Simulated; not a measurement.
HfW2:

```xyz
3
Lattice="0.0000 2.3735 6.9010 1.6182 0.0000 6.9010 1.6182 2.3735 0.0000" Properties=species:S:1:pos:R:3 pbc="T T T"
W     1.6182    2.3735    9.2926
W     1.6182    2.3735    4.5093
Hf    0.0000    0.0000    0.0000
```

The cell comes from a database or a generator and needn't be the stable form of this composition.

| Item | Value |
| --- | --- |
| Program | unnamed code |
| Task | relaxation of cell and atoms |
| Functional | PBEsol |
| Potentials or basis | built-in PAW |
| Cutoff | 420 eV (not typed: the program's choice for these potentials) |
| k mesh | 10 × 10 × 10 |
| Occupations | fermi-dirac, width 0.05 eV |
| Spin | no spin polarisation |

At the start: volume 17.67 Å³/atom.

Problem. Where does the relaxation end?

Solution. It ends after 7 steps and the volume is 17.06 Å³/atom (-3.4 %); space group Fmmm (No. 69, to 0.05 Å).

Step by step:
| step | energy change (eV) | largest force (eV/Å) | volume (Å³) |
| --- | --- | --- | --- |
| 1 | 0.0000 | 0.2058 | 53.01 |
| 2 | -0.0447 | 0.0107 | 51.41 |
| 3 | -0.0455 | 0.0277 | 51.17 |
| 4 | -0.0456 | 0.0262 | 51.18 |
| 5 | -0.0457 | 0.0041 | 51.18 |
| 6 | -0.0457 | 0.0002 | 51.18 |
| 7 | -0.0451 | 0.0002 | 51.18 |

Final structure:
```
CELL_PARAMETERS angstrom
0.00000 2.32917 6.83734
1.60697 0.00000 6.83734
1.60697 2.32917 0.00000
ATOMIC_POSITIONS crystal
W 0.67306 0.67306 0.32694
W 0.32694 0.32694 0.67306
Hf 0.00000 0.00000 0.00000
```

Caveat: the plane-wave basis is chosen anew once the cell has moved, so the energies of steps on either side of that aren't comparable; the PAW data sets come from PBE, with cores solved anew for the run's functional, which leaves a small shift of forces and pressure.

Cost: the PBEsol cell relaxation behind this (3 atoms in its input) took 53 s (wall time) on 2 threads of Arm Neoverse V2, with a peak memory of 0.53 GiB. Command: `dft run input.yaml --threads 2 --pin off --max-ram 5632MiB --backend cpu --events-out ev --progress --plain --runs-dir out`. The host was shared, and the program was a development build.
